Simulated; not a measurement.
# MgCr2O4: starts and ends of a spin-polarised SCF, part 2 of 3

Wanted: the lowest electronic state of MgCr2O4 in this cell. One SCF may end in a higher state, so several starts are tried. The cell (14 atoms) is MgCr₂O₄ in its deposited structure (space group Fd-3m). Source: COD entry 9006195.

DFT LDA+U, PAW, plane waves, scalar-relativistic; U − J = 3.7 eV on Cr d. Earlier steps stand in the parts before.

## (3) Opposed moments +---, plain SCF

input.yaml reads:

```yaml
crystal:
  lattice:
    - [0.0, 4.16705, 4.16705]
    - [4.16705, 0.0, 4.16705]
    - [4.16705, 4.16705, 0.0]
  atoms:
    - { symbol: Mg, position: [0.75, 0.75, 0.75] }
    - { symbol: Mg, position: [0.5, 0.5, 0.5] }
    - { symbol: Cr, position: [0.125, 0.125, 0.125], spin: 3.0 }
    - { symbol: Cr, position: [0.625, 0.125, 0.125], spin: -3.0 }
    - { symbol: Cr, position: [0.125, 0.125, 0.625], spin: -3.0 }
    - { symbol: Cr, position: [0.125, 0.625, 0.125], spin: -3.0 }
    - { symbol: O, position: [0.8865, 0.8865, 0.8865] }
    - { symbol: O, position: [0.9095, 0.3635, 0.3635] }
    - { symbol: O, position: [0.8865, 0.8865, 0.3405] }
    - { symbol: O, position: [0.3635, 0.9095, 0.3635] }
    - { symbol: O, position: [0.3405, 0.8865, 0.8865] }
    - { symbol: O, position: [0.3635, 0.3635, 0.3635] }
    - { symbol: O, position: [0.8865, 0.3405, 0.8865] }
    - { symbol: O, position: [0.3635, 0.3635, 0.9095] }
magnetization:
  spin_polarized: true
hamiltonian:
  xc: lda
  pseudopotentials: { kind: paw }
  hubbard: { sites: [{ species: Cr, l: d, u_eff: 3.7 }] }
basis:
  ecutwfc: 420
kpoints:
  mp_grid: { grid: [3, 3, 3] }
scf:
  occupations: { method: fermi_dirac, width: 0.03 }
  lower_state_search: "off"
output:
  forces: true
  stress: true
```

Launch:

```sh
> dft run input.yaml --threads 4 --pin off --max-ram 9216MiB --backend cpu --events-out ev --progress --plain --runs-dir out
```

Output:

```text
[... 14 lines as in an earlier run ...]
Symmetry: 12 space group operations
Space group: R-3m (ITA 166), of the structure as read, at distance tolerance 5.3e-5 Å
Magnetic group: BNS 166.97 (UNI 1327), of the structure as read, at distance tolerance 5.3e-5 Å
k-points: 6 of 27
[... 11 lines as in an earlier run ...]
Starting moments: Σ|m| = 12 μB on 4 of 14 sites
[... 2 lines as in an earlier run ...]
iter 1 solved again at ethr=2.40e-3 eV; its pass at ethr=3.10e-3 eV (dr2=2.98e0 eV) is discarded
SCF iter   1: F=—  HF=-21535.086349 eV  |F-HF|=—  |Δ(HF+E_count)|=         —  Δρ=5.26e-2 (↑4.91e-2 ↓5.26e-2)  dr2=2.98e0  dr2_m=2.33e0  M=-6.000 μB ∫|m|=13.321 μB  β_m=0.30  ethr=2.40e-3  ⟨swp⟩=1.8  Hψ=5051  notcnv=0
Mixer restart at iter 1: flushing history
preconditioner: auto → Resta (q_TF=auto, 2.659 Å⁻¹)  ε∞=6.4  [insulator: Δε(μ)=1.380 eV  Ē_g=11.560 eV  σ=0.030 eV  W_gap=1.00  n_scr=58 (ndim 8)  ℏωp=26.9 eV  f_vac=0.000  D(μ)=0.00/eV (n_scr^D=0)  ε∞_Penn≈6.4]
[... 2 lines as in an earlier run ...]
SCF iter   2: F=—  HF=-21537.170355 eV  |F-HF|=—  |Δ(HF+E_count)|=    2.08e0  Δρ=3.74e-2 (↑3.56e-2 ↓3.74e-2)  dr2=1.79e0  dr2_m=1.12e0  M=-6.000 μB ∫|m|=13.175 μB  β_m=0.65  ethr=2.40e-3  ⟨swp⟩=2.0  Hψ=1224  notcnv=0
SCF iter   3: F=—  HF=-21539.500113 eV  |F-HF|=—  |Δ(HF+E_count)|=    2.33e0  Δρ=6.19e-3 (↑6.19e-3 ↓4.06e-3)  dr2=8.07e-2  dr2_m=1.20e-2  M=-6.000 μB ∫|m|=12.686 μB  β_m=0.74  ethr=1.45e-3  ⟨swp⟩=2.0  Hψ=1784  notcnv=0  defer=140
SCF iter   4: F=—  HF=-21539.505603 eV  |F-HF|=—  |Δ(HF+E_count)|=   5.49e-3  Δρ=4.57e-3 (↑1.79e-3 ↓4.57e-3)  dr2=5.06e-2  dr2_m=5.31e-3  M=-6.000 μB ∫|m|=12.592 μB  β_m=0.76  ethr=6.51e-5  ⟨swp⟩=2.0  Hψ=1884  notcnv=0  defer=140
SCF iter   5: F=—  HF=-21539.501882 eV  |F-HF|=—  |Δ(HF+E_count)|=   3.72e-3  Δρ=1.35e-3 (↑1.35e-3 ↓1.00e-3)  dr2=8.11e-3  dr2_m=1.74e-4  M=-6.000 μB ∫|m|=12.553 μB  β_m=0.80  ethr=4.08e-5  ⟨swp⟩=2.2  Hψ=1354  notcnv=0  defer=140
SCF iter   6: F=—  HF=-21539.501742 eV  |F-HF|=—  |Δ(HF+E_count)|=   1.41e-4  Δρ=6.71e-4 (↑6.71e-4 ↓5.17e-4)  dr2=1.70e-3  dr2_m=5.17e-5  M=-6.000 μB ∫|m|=12.529 μB  β_m=0.74  ethr=6.54e-6  ⟨swp⟩=2.1  Hψ=1314  notcnv=0  defer=140
SCF iter   7: F=—  HF=-21539.501602 eV  |F-HF|=—  |Δ(HF+E_count)|=   1.39e-4  Δρ=2.81e-4 (↑2.81e-4 ↓1.92e-4)  dr2=3.41e-4  dr2_m=8.13e-6  M=-6.000 μB ∫|m|=12.525 μB  β_m=0.68  ethr=1.37e-6  ⟨swp⟩=2.0  Hψ=1567  notcnv=0  defer=140
SCF iter   8: F=—  HF=-21539.501560 eV  |F-HF|=—  |Δ(HF+E_count)|=   4.20e-5  Δρ=7.48e-5 (↑6.45e-5 ↓7.48e-5)  dr2=2.09e-5  dr2_m=6.61e-7  M=-6.000 μB ∫|m|=12.523 μB  β_m=0.84  ethr=2.75e-7  ⟨swp⟩=2.0  Hψ=1451  notcnv=0  defer=140
SCF iter   9: F=—  HF=-21539.501592 eV  |F-HF|=—  |Δ(HF+E_count)|=   3.16e-5  Δρ=4.88e-5 (↑4.88e-5 ↓3.48e-5)  dr2=7.29e-6  dr2_m=3.74e-7  M=-6.000 μB ∫|m|=12.524 μB  β_m=0.74  ethr=1.68e-8  ⟨swp⟩=2.0  Hψ=1554  notcnv=0  defer=140
SCF iter  10: F=—  HF=-21539.501591 eV  |F-HF|=—  |Δ(HF+E_count)|=   8.20e-7  Δρ=1.29e-5 (↑9.14e-6 ↓1.29e-5)  dr2=4.47e-7  dr2_m=7.21e-8  M=-6.000 μB ∫|m|=12.524 μB  β_m=0.76  ethr=5.88e-9  ⟨swp⟩=2.0  Hψ=1462  notcnv=0  defer=140
SCF iter  11: F=—  HF=-21539.501591 eV  |F-HF|=—  |Δ(HF+E_count)|=   6.33e-8  Δρ=6.19e-6 (↑4.68e-6 ↓6.19e-6)  dr2=1.34e-7  dr2_m=7.87e-9  M=-6.000 μB ∫|m|=12.524 μB  β_m=0.88  ethr=8.06e-11  ⟨swp⟩=3.7  Hψ=2616  notcnv=0
SCF iter  12: F=-21539.501591 eV  HF=-21539.501591 eV  |F-HF|=1.12e-8  |Δ(HF+E_count)|=   7.30e-9  Δρ=2.14e-6 (↑1.10e-6 ↓2.14e-6)  dr2=1.27e-8  dr2_m=9.54e-10  M=-6.000 μB ∫|m|=12.524 μB  ethr=8.06e-11  ⟨swp⟩=3.0  Hψ=2230  notcnv=0
SCF 1 converged in 12 iterations: F = -21539.501591 eV  dr2 = 1.27e-8
SCF converged after 12 iterations
Magnetization: -6.0000 μB (59.0000 up, 65.0000 down)
Absolute magnetization: 12.5499 μB (∫|ρ↑−ρ↓|, with the PAW one-centre terms)
Spin contamination: 3.0609 ħ² per cell (⟨S²⟩ above its minimum at these occupations)
Per-site moments (μB) at R_I (Å): [(-0.002529266367338137, 0.8127854842497261), (-0.002529266367337707, 0.8127854842497267), (2.423309964183021, 0.821823259051493), (-2.464864348043346, 0.821823259051493), (-2.464864348043349, 0.821823259051493), (-2.464864348043353, 0.821823259051493), (0.022800244406517473, 0.8127854842497261), (0.00970277842128335, 0.8127854842497267), (0.009702778421283203, 0.8127854842497265), (0.009702778421283566, 0.8127854842497267), (0.009702778421283158, 0.8127854842497265), (0.022800244406516984, 0.8127854842497267), (0.009702778421283326, 0.8127854842497265), (0.00970277842128332, 0.8127854842497267)]
Free energy (F): -21539.501591 eV
Harris-Foulkes:  -21539.501591 eV  (|F-HF|=1.12e-8)
Internal energy: -21539.501591 eV  (E = F + TS)
E sigma→0 (E₀):  -21539.501591 eV
Fermi energy:    10.877556 eV
--- Per-component energies (eV) ---
  E_band       = -1624.187877
  E_kinetic    = 2914.173638
  E_local      = -12327.647080  (includes V_loc(G=0)·N_el)
  E_nonlocal   = 930.490870
  E_hartree    = 4854.469211
  E_xc         = -1189.720698
  E_vxc        = -1529.157691  (∫ρ·V_xc dr)
  E_hubbard    = 7.980325  (on-site DFT+U / exact-exchange correction)
  E_vhub       = -16.402358  (the Hubbard potential's part of the band-sum identity)
  E_paw        = -6283.403066  (= ΣΔE_a)
  E_vpaw       = -1304.596482  (= ΣTr[D̂ρ^β])
  E_aug_tail   = 0.021880  (compensation charges beyond the density's cutoff)
  E_ewald      = -10448.403502
  E_core_change = 2.536830  (= ΣΔE_core)
  E_smearing   = -0.000000  (= −TS)
  E_closure    = -0.000000  (closes the sum)
  Σ components = -21539.501591   (vs F -21539.501591, Δ=0.00e0)
--- Forces (eV/Å), atoms counted from 1 ---
  atom   1  Mg    -0.01166090    -0.01166090    -0.01166090
  atom   2  Mg     0.01166090     0.01166090     0.01166090
  atom   3  Cr    -0.00000000     0.00000000    -0.00000000
  atom   4  Cr     0.00000000     0.00000000    -0.00000000
  atom   5  Cr    -0.00000000     0.00000000     0.00000000
  atom   6  Cr     0.00000000     0.00000000    -0.00000000
  atom   7  O      0.11099488     0.11099488     0.11099488
  atom   8  O      0.01270142     0.03304228     0.03304228
  atom   9  O     -0.03304228    -0.03304228    -0.01270142
  atom  10  O      0.03304228     0.01270142     0.03304228
  atom  11  O     -0.01270142    -0.03304228    -0.03304228
  atom  12  O     -0.11099488    -0.11099488    -0.11099488
  atom  13  O     -0.03304228    -0.01270142    -0.03304228
  atom  14  O      0.03304228     0.03304228     0.01270142
  max |Σ_I F_I| component: 5.55e-17 eV/Å
--- Stress (GPa, compression-positive) ---
       -4.807406      -0.718160      -0.718160
       -0.718160      -4.807406      -0.718160
       -0.718160      -0.718160      -4.807406
  P = ⅓ Tr σ = -4.8074 GPa (-48.074 kbar)
Occupation matrices written to <dir>
```

Run time: 4.4 s. Hardware: 4 threads of Arm Neoverse V2, shared host; peak memory 0.69 GiB.

Result: ferrimagnetic (magnetic neighbours of Cr6 with a moment over 0.3 of its own that point the other way: 2 of 6 at 2.95 Å, 4 of 12 at 5.10 Å), site moments Cr3 2.42, Cr4 -2.46, Cr5 -2.46, Cr6 -2.46 μB, total -6.00 μB per cell, a gap of 3.01 eV on the k-mesh. It lies 1.4 meV/atom below the lowest state so far (step 2).

## (4) No spin polarisation

input.yaml: that of step 3 with these lines changed.

```diff
@@ -8,6 +8,6 @@
     - { symbol: Mg, position: [0.5, 0.5, 0.5] }
-    - { symbol: Cr, position: [0.125, 0.125, 0.125], spin: 3.0 }
-    - { symbol: Cr, position: [0.625, 0.125, 0.125], spin: -3.0 }
-    - { symbol: Cr, position: [0.125, 0.125, 0.625], spin: -3.0 }
-    - { symbol: Cr, position: [0.125, 0.625, 0.125], spin: -3.0 }
+    - { symbol: Cr, position: [0.125, 0.125, 0.125] }
+    - { symbol: Cr, position: [0.625, 0.125, 0.125] }
+    - { symbol: Cr, position: [0.125, 0.125, 0.625] }
+    - { symbol: Cr, position: [0.125, 0.625, 0.125] }
     - { symbol: O, position: [0.8865, 0.8865, 0.8865] }
@@ -20,4 +20,2 @@
     - { symbol: O, position: [0.3635, 0.3635, 0.9095] }
-magnetization:
-  spin_polarized: true
 hamiltonian:
```

Launch:

```sh
> dft run input.yaml --threads 4 --pin off --max-ram 9216MiB --backend cpu --events-out ev --progress --plain --runs-dir out
```

Output, shortened:

```text
[... 13 lines as in an earlier run ...]
Bands: 76, of which v1, the nominal top of the filled ones, is band 62 counted from 1 (61 counted from 0)
[... 13 lines as in an earlier run ...]
[...]
[... 2 lines as in an earlier run ...]
[...]
SCF iter   1: F=—  HF=-21526.033664 eV  |F-HF|=—  |Δ(HF+E_count)|=         —  Δρ=6.95e-2  dr2=3.69e0  ethr=2.98e-3  ⟨swp⟩=1.0  Hψ=1461  notcnv=0
[...]
  atom   5  Cr     0.00000000    -0.00000000     0.00000000
  atom   6  Cr     0.00000000    -0.00000000     0.00000000
  atom   7  O     -0.04736063    -0.04736063    -0.04736063
  atom   8  O      0.04736063    -0.04736063    -0.04736063
[...]
--- Stress (GPa, compression-positive) ---
      -14.101004       0.000000       0.000000
        0.000000     -14.101004       0.000000
        0.000000       0.000000     -14.101004
  P = ⅓ Tr σ = -14.1010 GPa (-141.010 kbar)
Occupation matrices written to <dir>
```

Wall time 1.8 s (4 threads of Arm Neoverse V2, shared host); peak memory 0.54 GiB.

End: non-magnetic (no spin polarisation), a gap of 0.37 eV on the k-mesh. Against step 3, the lowest until now, it is 755 meV/atom higher.

## (5) Spin on, no moments given (the program may seed its own), plain SCF

input.yaml: that of step 4 with these lines changed.

```diff
@@ -34 +34,3 @@
   stress: true
+magnetization:
+  spin_polarized: true
```

Launch:

```sh
> dft run input.yaml --threads 4 --pin off --max-ram 9216MiB --backend cpu --events-out ev --progress --plain --runs-dir out
```

Output, shortened:

```text
[... 3 lines as in an earlier run ...]
band count auto-derived: 84 (N_el = 124.0; filled up to band 62; 76 by the electrons, moments and atoms)
[... 10 lines as in an earlier run ...]
Bands: 84, of which v1, the nominal top of the filled ones, is band 62 counted from 1 (61 counted from 0)
[... 16 lines as in an earlier run ...]
[...]
SCF converged after 14 iterations
Magnetization: 12.0000 μB (68.0000 up, 56.0000 down)
Absolute magnetization: 12.6520 μB (∫|ρ↑−ρ↓|, with the PAW one-centre terms)
Spin contamination: 0.1308 ħ² per cell (⟨S²⟩ above its minimum at these occupations)
[...]
Free energy (F): -21539.482265 eV
[...]
E sigma→0 (E₀):  -21539.482265 eV
Fermi energy:    10.905815 eV
[... 39 lines left out: energy terms, forces, stress ...]
Occupation matrices written to <dir>
```

It took 3 s on 4 threads of Arm Neoverse V2, shared host; peak memory 0.59 GiB.

Nothing new: the 14 iterations lead to the state found in step 2 (ferromagnetic).

## (6) Opposed moments ++--, plain SCF

input.yaml: that of step 5 with these lines changed.

```diff
@@ -8,6 +8,6 @@
     - { symbol: Mg, position: [0.5, 0.5, 0.5] }
-    - { symbol: Cr, position: [0.125, 0.125, 0.125] }
-    - { symbol: Cr, position: [0.625, 0.125, 0.125] }
-    - { symbol: Cr, position: [0.125, 0.125, 0.625] }
-    - { symbol: Cr, position: [0.125, 0.625, 0.125] }
+    - { symbol: Cr, position: [0.125, 0.125, 0.125], spin: 3.0 }
+    - { symbol: Cr, position: [0.625, 0.125, 0.125], spin: 3.0 }
+    - { symbol: Cr, position: [0.125, 0.125, 0.625], spin: -3.0 }
+    - { symbol: Cr, position: [0.125, 0.625, 0.125], spin: -3.0 }
     - { symbol: O, position: [0.8865, 0.8865, 0.8865] }
@@ -20,2 +20,4 @@
     - { symbol: O, position: [0.3635, 0.3635, 0.9095] }
+magnetization:
+  spin_polarized: true
 hamiltonian:
@@ -34,3 +36 @@
   stress: true
-magnetization:
-  spin_polarized: true
```

Launch:

```sh
> dft run input.yaml --threads 4 --pin off --max-ram 9216MiB --backend cpu --events-out ev --progress --plain --runs-dir out
```

Output:

```text
[... 14 lines as in an earlier run ...]
Symmetry: 8 space group operations
Space group: Imma (ITA 74), of the structure as read, at distance tolerance 5.3e-5 Å
Magnetic group: BNS 141.555 (UNI 1215), of the structure as read, at distance tolerance 5.3e-5 Å
k-points: 8 of 27
[... 11 lines as in an earlier run ...]
Starting moments: Σ|m| = 12 μB on 4 of 14 sites
Starting magnetic order: altermagnet, d-wave, planar spin-momentum locking; spin-degenerate planes through Γ normal to [1 -1 1], [1 1 -1] of the run's lattice
[... 2 lines as in an earlier run ...]
iter 1 solved again at ethr=2.41e-3 eV; its pass at ethr=3.10e-3 eV (dr2=2.99e0 eV) is discarded
SCF iter   1: F=—  HF=-21535.077453 eV  |F-HF|=—  |Δ(HF+E_count)|=         —  Δρ=5.06e-2 (↑5.06e-2 ↓5.06e-2)  dr2=2.99e0  dr2_m=2.28e0  M=0.000 μB ∫|m|=13.266 μB  β_m=0.30  ethr=2.41e-3  ⟨swp⟩=2.3  Hψ=6568  notcnv=0
Mixer restart at iter 1: flushing history
preconditioner: auto → Resta (q_TF=auto, 2.659 Å⁻¹)  ε∞=6.4  [insulator: Δε(μ)=1.375 eV  Ē_g=11.557 eV  σ=0.030 eV  W_gap=1.00  n_scr=58 (ndim 8)  ℏωp=26.9 eV  f_vac=0.000  D(μ)=0.00/eV (n_scr^D=0)  ε∞_Penn≈6.4]
[... 2 lines as in an earlier run ...]
SCF iter   2: F=—  HF=-21537.171691 eV  |F-HF|=—  |Δ(HF+E_count)|=    2.09e0  Δρ=3.63e-2 (↑3.63e-2 ↓3.63e-2)  dr2=1.79e0  dr2_m=1.10e0  M=0.000 μB ∫|m|=13.123 μB  β_m=0.65  ethr=2.41e-3  ⟨swp⟩=2.1  Hψ=1824  notcnv=0  defer=2
SCF iter   3: F=—  HF=-21539.500855 eV  |F-HF|=—  |Δ(HF+E_count)|=    2.33e0  Δρ=4.70e-3 (↑4.70e-3 ↓4.69e-3)  dr2=6.03e-2  dr2_m=1.21e-2  M=0.000 μB ∫|m|=12.633 μB  β_m=0.80  ethr=1.45e-3  ⟨swp⟩=2.1  Hψ=2260  notcnv=0  defer=218
SCF iter   4: F=—  HF=-21539.512446 eV  |F-HF|=—  |Δ(HF+E_count)|=   1.16e-2  Δρ=2.99e-3 (↑2.96e-3 ↓2.99e-3)  dr2=3.83e-2  dr2_m=3.02e-3  M=0.000 μB ∫|m|=12.521 μB  β_m=0.76  ethr=4.87e-5  ⟨swp⟩=2.0  Hψ=2370  notcnv=0  defer=246
SCF iter   5: F=—  HF=-21539.509213 eV  |F-HF|=—  |Δ(HF+E_count)|=   3.23e-3  Δρ=1.56e-3 (↑1.56e-3 ↓1.56e-3)  dr2=1.39e-2  dr2_m=7.51e-5  M=0.000 μB ∫|m|=12.512 μB  β_m=0.70  ethr=3.09e-5  ⟨swp⟩=2.1  Hψ=1960  notcnv=0  defer=246
SCF iter   6: F=—  HF=-21539.507672 eV  |F-HF|=—  |Δ(HF+E_count)|=   1.54e-3  Δρ=4.90e-4 (↑4.88e-4 ↓4.90e-4)  dr2=1.61e-3  dr2_m=1.00e-5  M=0.000 μB ∫|m|=12.496 μB  β_m=0.80  ethr=1.12e-5  ⟨swp⟩=2.0  Hψ=1464  notcnv=0  defer=246
SCF iter   7: F=—  HF=-21539.507558 eV  |F-HF|=—  |Δ(HF+E_count)|=   1.15e-4  Δρ=7.67e-5 (↑7.49e-5 ↓7.67e-5)  dr2=3.77e-5  dr2_m=7.95e-7  M=0.000 μB ∫|m|=12.487 μB  β_m=0.90  ethr=1.30e-6  ⟨swp⟩=2.0  Hψ=1437  notcnv=0  defer=246
SCF iter   8: F=—  HF=-21539.507563 eV  |F-HF|=—  |Δ(HF+E_count)|=   5.21e-6  Δρ=2.71e-5 (↑2.15e-5 ↓2.71e-5)  dr2=2.66e-6  dr2_m=1.80e-7  M=0.000 μB ∫|m|=12.487 μB  β_m=0.95  ethr=3.04e-8  ⟨swp⟩=2.3  Hψ=1713  notcnv=0  defer=246
SCF iter   9: F=—  HF=-21539.507564 eV  |F-HF|=—  |Δ(HF+E_count)|=   7.54e-7  Δρ=2.21e-5 (↑2.21e-5 ↓1.30e-5)  dr2=1.55e-6  dr2_m=5.07e-8  M=0.000 μB ∫|m|=12.487 μB  β_m=0.80  ethr=2.15e-9  ⟨swp⟩=2.0  Hψ=1914  notcnv=0  defer=246
SCF iter  10: F=—  HF=-21539.507563 eV  |F-HF|=—  |Δ(HF+E_count)|=   2.61e-7  Δρ=9.30e-6 (↑5.18e-6 ↓9.30e-6)  dr2=2.55e-7  dr2_m=1.16e-8  M=0.000 μB ∫|m|=12.487 μB  β_m=0.82  ethr=1.25e-9  ⟨swp⟩=2.0  Hψ=1906  notcnv=0  defer=246
SCF iter  11: F=-21539.507563 eV  HF=-21539.507563 eV  |F-HF|=9.67e-9  |Δ(HF+E_count)|=   2.06e-8  Δρ=2.03e-6 (↑2.03e-6 ↓1.35e-6)  dr2=1.36e-8  dr2_m=6.09e-10  M=0.000 μB ∫|m|=12.487 μB  ethr=8.06e-11  ⟨swp⟩=3.1  Hψ=3218  notcnv=0
SCF 1 converged in 11 iterations: F = -21539.507563 eV  dr2 = 1.36e-8
SCF converged after 11 iterations
Magnetization: 0.0000 μB (62.0000 up, 62.0000 down)
Absolute magnetization: 12.5203 μB (∫|ρ↑−ρ↓|, with the PAW one-centre terms)
Spin contamination: 6.0383 ħ² per cell (⟨S²⟩ above its minimum at these occupations)
Per-site moments (μB) at R_I (Å): [(-5.165418902807911e-9, 0.8127854842497261), (-5.165419265893758e-9, 0.8127854842497267), (2.4446849506346564, 0.821823259051493), (2.444684950634653, 0.821823259051493), (-2.4446831857704345, 0.821823259051493), (-2.444683185770434, 0.821823259051493), (0.006396419962031853, 0.8127854842497261), (0.0063964199620321766, 0.8127854842497267), (-0.006396564507648175, 0.8127854842497265), (-0.006396564507648217, 0.8127854842497267), (0.006396419962032061, 0.8127854842497265), (0.006396419962032146, 0.8127854842497267), (-0.006396564507648345, 0.8127854842497265), (-0.006396564507647969, 0.8127854842497267)]
Free energy (F): -21539.507563 eV
Harris-Foulkes:  -21539.507563 eV  (|F-HF|=9.67e-9)
Internal energy: -21539.507563 eV  (E = F + TS)
E sigma→0 (E₀):  -21539.507563 eV
Fermi energy:    10.847307 eV
--- Per-component energies (eV) ---
  E_band       = -1624.754605
  E_kinetic    = 2914.043317
  E_local      = -12326.824760  (includes V_loc(G=0)·N_el)
  E_nonlocal   = 930.268709
  E_hartree    = 4853.807109
  E_xc         = -1189.716363
  E_vxc        = -1529.149823  (∫ρ·V_xc dr)
  E_hubbard    = 8.010624  (on-site DFT+U / exact-exchange correction)
  E_vhub       = -16.343951  (the Hubbard potential's part of the band-sum identity)
  E_paw        = -6283.251407  (= ΣΔE_a)
  E_vpaw       = -1304.375964  (= ΣTr[D̂ρ^β])
  E_aug_tail   = 0.021880  (compensation charges beyond the density's cutoff)
  E_ewald      = -10448.403502
  E_core_change = 2.536830  (= ΣΔE_core)
  E_smearing   = -0.000000  (= −TS)
  E_closure    = -0.000000  (closes the sum)
  Σ components = -21539.507563   (vs F -21539.507563, Δ=0.00e0)
--- Forces (eV/Å), atoms counted from 1 ---
  atom   1  Mg     0.00002190    -0.00000000     0.00000000
  atom   2  Mg    -0.00002190     0.00000000     0.00000000
  atom   3  Cr     0.00000000    -0.00000000    -0.00000000
  atom   4  Cr     0.00000000     0.00000000     0.00000000
  atom   5  Cr    -0.00000000    -0.00000000     0.00000000
  atom   6  Cr    -0.00000000     0.00000000    -0.00000000
  atom   7  O     -0.02703745     0.05125473     0.05125473
  atom   8  O      0.02703745     0.05125473     0.05125473
  atom   9  O      0.02704550    -0.05125194     0.05125194
  atom  10  O     -0.02704550    -0.05125194     0.05125194
  atom  11  O     -0.02703745    -0.05125473    -0.05125473
  atom  12  O      0.02703745    -0.05125473    -0.05125473
  atom  13  O      0.02704550     0.05125194    -0.05125194
  atom  14  O     -0.02704550     0.05125194    -0.05125194
  max |Σ_I F_I| component: 2.78e-17 eV/Å
--- Stress (GPa, compression-positive) ---
       -5.019373       0.000000      -0.000000
        0.000000      -4.945705      -0.000053
       -0.000000      -0.000053      -4.945705
  P = ⅓ Tr σ = -4.9703 GPa (-49.703 kbar)
Occupation matrices written to <dir>
```

Wall time 4.8 s (4 threads of Arm Neoverse V2, shared host); peak memory 0.73 GiB.

The state reached is antiferromagnetic (magnetic neighbours of Cr3 with a moment over 0.3 of its own that point the other way: 4 of 6 at 2.95 Å, 8 of 12 at 5.10 Å), site moments Cr3 2.44, Cr4 2.44, Cr5 -2.44, Cr6 -2.44 μB, total 0.00 μB per cell, a gap of 3.01 eV on the k-mesh. It lies 0.4 meV/atom below the lowest state so far (step 3).

## (7) Parallel moments scaled by 0.03, plain SCF

input.yaml: that of step 6 with these lines changed.

```diff
@@ -8,6 +8,6 @@
     - { symbol: Mg, position: [0.5, 0.5, 0.5] }
-    - { symbol: Cr, position: [0.125, 0.125, 0.125], spin: 3.0 }
-    - { symbol: Cr, position: [0.625, 0.125, 0.125], spin: 3.0 }
-    - { symbol: Cr, position: [0.125, 0.125, 0.625], spin: -3.0 }
-    - { symbol: Cr, position: [0.125, 0.625, 0.125], spin: -3.0 }
+    - { symbol: Cr, position: [0.125, 0.125, 0.125], spin: 0.09 }
+    - { symbol: Cr, position: [0.625, 0.125, 0.125], spin: 0.09 }
+    - { symbol: Cr, position: [0.125, 0.125, 0.625], spin: 0.09 }
+    - { symbol: Cr, position: [0.125, 0.625, 0.125], spin: 0.09 }
     - { symbol: O, position: [0.8865, 0.8865, 0.8865] }
```

Launch:

```sh
> dft run input.yaml --threads 4 --pin off --max-ram 9216MiB --backend cpu --events-out ev --progress --plain --runs-dir out
```

Output, shortened:

```text
[... 13 lines as in an earlier run ...]
Bands: 77, of which v1, the nominal top of the filled ones, is band 62 counted from 1 (61 counted from 0)
[... 15 lines as in an earlier run ...]
Starting moments: Σ|m| = 0.36 μB on 4 of 14 sites
[... 2 lines as in an earlier run ...]
[...]
SCF converged after 17 iterations
Magnetization: 12.0000 μB (68.0000 up, 56.0000 down)
Absolute magnetization: 12.6521 μB (∫|ρ↑−ρ↓|, with the PAW one-centre terms)
Spin contamination: 0.1308 ħ² per cell (⟨S²⟩ above its minimum at these occupations)
[...]
Free energy (F): -21539.482265 eV
[...]
E sigma→0 (E₀):  -21539.482265 eV
Fermi energy:    10.905852 eV
[... 39 lines left out: energy terms, forces, stress ...]
Occupation matrices written to <dir>
```

It took 4 s on 4 threads of Arm Neoverse V2, shared host; peak memory 0.6 GiB.

Nothing new: the 17 iterations lead to the state found in step 2 (ferromagnetic).

(Part 2 of 3 ends here.)
